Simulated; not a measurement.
CuCl: how the free axis answers a strain

CuCl, P6_3mc, a = 3.818 Å, c = 6.324 Å. This isn't the usual stable structure of the compound. The program: PBE, PAW, 420 eV, Γ-centred 12×12×6 mesh on 4 atoms, Gaussian smearing 0.02 eV; no spin polarisation. Series: uniaxial strain along c, with a, b and atoms relaxed; x is the strain in per cent. y is the change of a in per cent of 3.818 Å.

```tsv
x (%)	y (%)
-4.5	?
-3.0	1.09
-1.5	0.55
0.0	0.00
1.5	-0.59
3.0	-1.18
```

Fit y = c1 x + c2 x² to the other rows, say what c1 measures, and predict the missing y.

Least squares on the rows shown. y = −0.3787 x − 0.005229 x². So −c1 = 0.379 is Poisson's ratio for this pair of axes. At x = -4.5 the fit asked for gives 1.60 %. The run gave 1.61 %, so the fit is 0.01 % too low, within twice the rms miss on the fitted rows (0.006 %). The form still works here, 25 % of the fitted range beyond its end.

Timing: 12 of the runs behind this (inputs of 4 atoms) took 14 s to 7.1 min of wall time each (median 44 s), on one thread of Arm Neoverse N1 or Arm Neoverse V2. The hosts were shared, and the program was a development build.
